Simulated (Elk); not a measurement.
## Deep levels in CuAu

```
Cu Au
1.0
     2.85070    0.00000    0.00000
     0.00000    2.85070    0.00000
     0.00000    0.00000    3.58161
Cu Au
1 1
Direct
  0.50000 0.50000 0.50000
  0.00000 0.00000 0.00000
```

Atoms are numbered in the order listed.

Structure from Materials Project entry mp-522 (possibly hypothetical), not relaxed further.

All numbers below come from Elk 11.2.3 with local patches, DFT, PBE, all-electron APW+lo, Dirac cores, scalar-relativistic bands.

The runs use a Γ-centred 12×12×9 k mesh, Fermi–Dirac smearing of 0.0816 eV, R·Kmax = 8 on the mean sphere radius, lmax = 10, no spin polarisation; no run of a second program bears this one out, and levels, gaps and moments can depend on Elk's basis and start.

Levels are Kohn–Sham eigenvalues in eV below the Fermi level. Cores are solved by the Dirac equation on point nuclei, without Breit or QED terms; the bands are scalar-relativistic. These are initial-state values: measured binding energies are usually larger (except deep s levels of the heaviest atoms), while splittings and shifts carry over better.

Cu1 (sphere radius 2.13 bohr, 27.61 e inside): 1s 8846.6, 2s 1059.97, 2p1/2 928.24, 2p3/2 907.75, 3s 112.25
Au2 (sphere radius 2.48 bohr, 77.43 e inside): 1s 80655.8, 2s 14218.0, 2p1/2 13631.9, 2p3/2 11796.0, 3s 3354.1, 3p1/2 3091.1, 3p3/2 2685.9, 3d3/2 2250.3, 3d5/2 2163.2, 4s 726.38, 4p1/2 614.28, 4p3/2 517.10, 4d3/2 333.96, 4d5/2 315.86, 5s 105.80

What are the spin–orbit splittings of the core shells of Au2?

2p 1835.9 eV, 3p 405.2 eV, 3d 87.1 eV, 4p 97.2 eV, 4d 18.1 eV.

Shifts from these values (positive: deeper below the Fermi level) under changes of the run:

```tsv
change	Cu1 1s (eV)	Cu1 3s (eV)	Au2 1s (eV)	Au2 5s (eV)
functional LDA	-18.04	?	-64.93	?
volume scaled by 0.95	+0.12	+0.15	+0.17	+0.20
```

Fill in "Cu1 3s (eV)" for the row "functional LDA".

-0.84.

What belongs in the row "functional LDA", column "Au2 5s (eV)"?

+0.10.

Timing: 3 timed runs behind this (inputs of 2 atoms) needed 2.2 to 4.6 min of wall time each, on one thread of Arm Neoverse N1 (where recorded). Launch command of the longest: `OMP_NUM_THREADS=1 elk`. Some hosts were shared with other jobs, which can slow a run.
